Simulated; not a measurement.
LiPb: pressure against volume

LiPb, Pm-3m, a = 3.515 Å. The structure is a COD entry; whether it is the stable form wasn't checked. The program: PBEsol, PAW, 420 eV, Γ-centred 12×12×12 mesh on 2 atoms, Gaussian smearing 0.10 eV; no spin polarisation. Symmetry fixes shape and atoms, so the cell is only scaled; pressure is positive in compression.

| V (Å³/atom) | P (GPa) |
| --- | --- |
| 19.110 | ? |
| 19.762 | 4.21 |
| 20.413 | 2.58 |
| 21.065 | 1.18 |
| 21.716 | 0.00 |
| 22.368 | -1.01 |
| 23.019 | -1.86 |
| 23.888 | -2.81 |

**Question.** Take V0 = 21.716 Å³/atom, fit the third-order Birch–Murnaghan form to the other rows, and predict the missing pressure.

**Answer.** With the Eulerian strain f = ½[(V0/V)^(2/3) − 1] and y = P/[3f(1 + 2f)^(5/2)], the form is the line y = B0 + 1.5 B0 (B0′ − 4) f. Rows (f, y): 0.03244, 37.0; 0.02106, 36.8; 0.01025, 36.5; -0.00976, 36.2; -0.01905, 35.9; -0.03079, 35.7. Means f = 0.0006917, y = 36.350; Σ(Δf)² = 0.003004, ΣΔfΔy = 0.06215; the slope is their ratio. y = 36.34 + 20.69 f GPa, so B0 = 36.3 GPa and B0′ = 4 + 2 × (20.69)/(3 × 36.34) = 4.38. At V = 19.110, f = 0.04448, y = 37.26 and P = 6.15 GPa. The run gave 6.11 GPa, so the fit is 0.04 GPa too high, a small miss on the scale of the series.

Spin–orbit coupling is left out, which can shift energies with elements as heavy as these.

Wall times with 2 atoms in the input, where recorded: PBEsol cell relaxation, 1.6 s on 4 threads of AMD EPYC 9R45 (Zen 5); PBEsol single point (7 runs), 2.6 to 3.6 s each on one thread of Arm Neoverse V1. The times give a sense of scale, and aren't a controlled comparison. The hosts were shared, and the program was a development build.
